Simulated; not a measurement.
Runs of the program on VO2. It takes space group P2_1/c (No. 14, monoclinic). Conventional cell: a = 5.436 Å, b = 4.505 Å, c = 5.434 Å, α = 90.00°, β = 112.01°, γ = 90.00°. Around V (site symmetry 1) lie 6 O at 1.88 to 2.00 Å. O (site symmetry 1) is surrounded by 3 V at 1.88 to 2.00 Å. Around O (site symmetry 1) lie 3 V at 1.93 to 1.97 Å. The cell is a database's computed one.

| task | level | cell | cutoff (eV) | points for each segment of the path | gap on the mesh (eV) | pressure (GPa) | moment (μB) | relaxed volume (Å³/atom) | largest force (eV/Å) |
| --- | --- | --- | --- | --- | --- | --- | --- | --- | --- |
| band structure | revPBE | as given | 420 | 10 | none | -4.3 | 4.00 | - | (a) |
| relaxation of cell and atoms | RPBE | relaxed | 420 | - | - | 0.0 | 4.00 | (b) | - |
| band structure | BLYP | as given | 420 | 10 | none | -2.0 | 4.00 | - | 0.28 |
| band structure | r2SCAN | as given | 500 | 10 | none | -11.7 | 4.00 | - | 0.18 |
| relaxation of cell and atoms | BLYP | relaxed | 420 | - | none | 0.0 | 4.00 | 10.23 | - |

Alike in all rows: potentials or basis built-in PAW; spin collinear, ferromagnetic start; k mesh 5 × 6 × 5; smearing fermi-dirac 0.05 eV.

Fill in the values left out.

(a) 0.29; (b) 10.28.

Caveats: the PAW data sets come from PBE, with cores solved anew for the run's functional, which leaves a small shift of forces and pressure; semilocal functionals often make such compounds metallic where correlation or magnetic order opens a gap, which also shifts bond lengths (some runs); the plane-wave basis is chosen anew once the cell has moved, so the energies of steps on either side of that aren't comparable (some runs); the magnetic or orbital state may not be the lowest (some runs).

A gap of «none» marks a metal or a gap under the smearing width.

Runs at the PBE level aren't shown here.

Wall time of the runs with 12 atoms in the input: revPBE band structure, 83 s; BLYP band structure, 89 s; r2SCAN band structure, 2.9 min; BLYP cell relaxation, 5.6 min; RPBE cell relaxation, 8.3 min. They ran on 4 threads of Intel Xeon at 2.5 GHz (Skylake/Cascade Lake). Launch command: `dft run input.yaml --threads 4 --pin off --max-ram 11264MiB --backend cpu --events-out ev --progress --plain --runs-dir out`. The times give a sense of scale, and aren't a controlled comparison. The hosts were shared with other jobs. The program was a development build.
